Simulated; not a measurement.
Runs of the program on Tl. Symmetry: P6_3/mmc, No. 194, hexagonal system. Conventional cell: a = 3.456 Å, b = 3.456 Å, c = 5.525 Å, α = 90.00°, β = 90.00°, γ = 120.00°. Around Tl (site symmetry -6m2) lie 12 Tl at 3.41 to 3.46 Å.

| task | level | potentials or basis | spin | fixed moment (μB) | cell | k mesh | cutoff (eV) | smearing | scf convergence dr2 threshold | sphere radius (all atoms) | moments locked | other functionals evaluated on the density | basis error allowed | other keys | gap on the mesh (eV) | pressure (GPa) | moment (μB) | largest force (eV/Å) |
| --- | --- | --- | --- | --- | --- | --- | --- | --- | --- | --- | --- | --- | --- | --- | --- | --- | --- | --- |
| single point | PBE-LYP | all-electron LAPW, scalar-relativistic | collinear, antiferromagnetic start | - | as given | 9 × 9 × 5 | 180 | fermi-dirac 0.05 eV | - | - | - | - | 0.0005 eV/atom | - | none | (b) | 0.00 | - |
| relaxation of the atoms | RPBE+D3(BJ) | all-electron LAPW, inner shells corrected to Dirac's equation | non-collinear, ferrimagnetic start | - | atoms relaxed from: atoms moved at random, drawn with an rms of 0.1 Å | 7 × 7 × 4 | - | fermi-dirac 0.1 eV | - | - | - | - | 0.001 eV/atom | - | - | -13.6 | 0.00 | - |
| band structure | PBE | all-electron LAPW, point nuclei | non-collinear, ferrimagnetic start, SOC | - | volume scaled by 0.92 | 7 × 7 × 4 | 179 | fermi-dirac 0.05 eV | - | - | - | - | 0.001 eV/atom | - | - | (a) | 0.00 | - |
| density of states | PBEsol+D3(BJ) | all-electron LAPW, point nuclei | collinear, ferromagnetic start | 1.0 | as given | 9 × 9 × 5 | 180 | tetrahedron | - | - | - | - | 0.0005 eV/atom | hamiltonian.pseudopotentials.lapw.basis_error = 0.0005 | - | -0.6 | - | - |
| density of states | revPBE-LDA | all-electron LAPW, scalar-relativistic | non-collinear, ferrimagnetic start | - | atoms moved at random, drawn with an rms of 0.05 Å | 7 × 7 × 4 | 156 | cold 0.15 eV | - | - | - | - | 0.002 eV/atom | - | none | 10.9 | 0.00 | 0.01 |
| band structure | B88-PBE | all-electron LAPW, inner shells corrected to Dirac's equation | collinear, antiferromagnetic start | - | volume scaled by 1.15 | 9 × 9 × 5 | 149 | gaussian 0.1 eV | - | - | - | - | 0.001 eV/atom | - | - | -1.1 | 0.00 | - |
| projected density of states | r2SCAN+D4 | all-electron LAPW, Dirac moment of small components | collinear, antiferromagnetic start, total moment locked | 0.0 | atoms moved at random | 9 × 9 × 5 | 194 | fermi-dirac 0.025 eV | 1e-09 | - | - | - | 0.0005 eV/atom | scf.convergence.dr2_threshold = 1e-09 | - | - | - | 0.06 |
| relaxation of the atoms | PBE exchange only | all-electron LAPW, inner shells corrected to Dirac's equation | collinear, antiferromagnetic start, moments held on the sites | - | atoms relaxed from: atoms moved at random | 7 × 7 × 4 | - | fermi-dirac 0.05 eV | - | 1.641 Å | each atom's moment, at its start value | - | 0.002 eV/atom | hamiltonian.pseudopotentials.lapw.muffin_tin_radii = 1.641 | - | - | 0.00 | - |
| single point | BLYP+D4 | all-electron LAPW, scalar-relativistic | off | - | volume scaled by 0.88 | - | 186 | fermi-dirac 0.1 eV | - | - | - | RPBE, revPBE, BLYP | 0.001 eV/atom | - | none | 11.0 | - | - |

Estimate the missing entries.

(a) 7.0; (b) 7.4.

Caveats: the starting moments weren't kept (some runs); the k mesh is thin for a metal, which can move the energy by tens of meV per atom (some runs); the total moment is fixed, so each spin has its own Fermi level (some runs); the program warned that the printed levels may be off, so bands, gaps and densities of states are rough (some runs); with tetrahedron occupations forces and stress needn't match the slope of the energy (some runs); the program listed the state as in doubt (some runs); spin-orbit coupling is left out, which moves the levels of the heavy elements (some runs).

A k mesh can miss the band edges, and rows without SOC leave out spin-orbit coupling on Tl.

A gap of «none» marks a metal or a gap under the smearing width.

Timing: 9 timed runs behind this (inputs of 2 atoms) needed 8.5 s to 13 min of wall time each (median 5 min), on one thread of various Intel Xeon processors. For example: BLYP+D4 single point, 8.5 s; B88-PBE band structure, 62 s; PBE-LYP single point, 3.1 min; PBE band structure with spin-orbit coupling, 5 min; RPBE+D3(BJ) relaxation, 10 min. Launch command: `dft run input.yaml --threads 1 --pin off --max-ram 2560MiB --backend cpu --events-out ev --progress --plain --runs-dir out`. The times give a sense of scale, and aren't a controlled comparison. The hosts were shared with other jobs. The program was a development build.
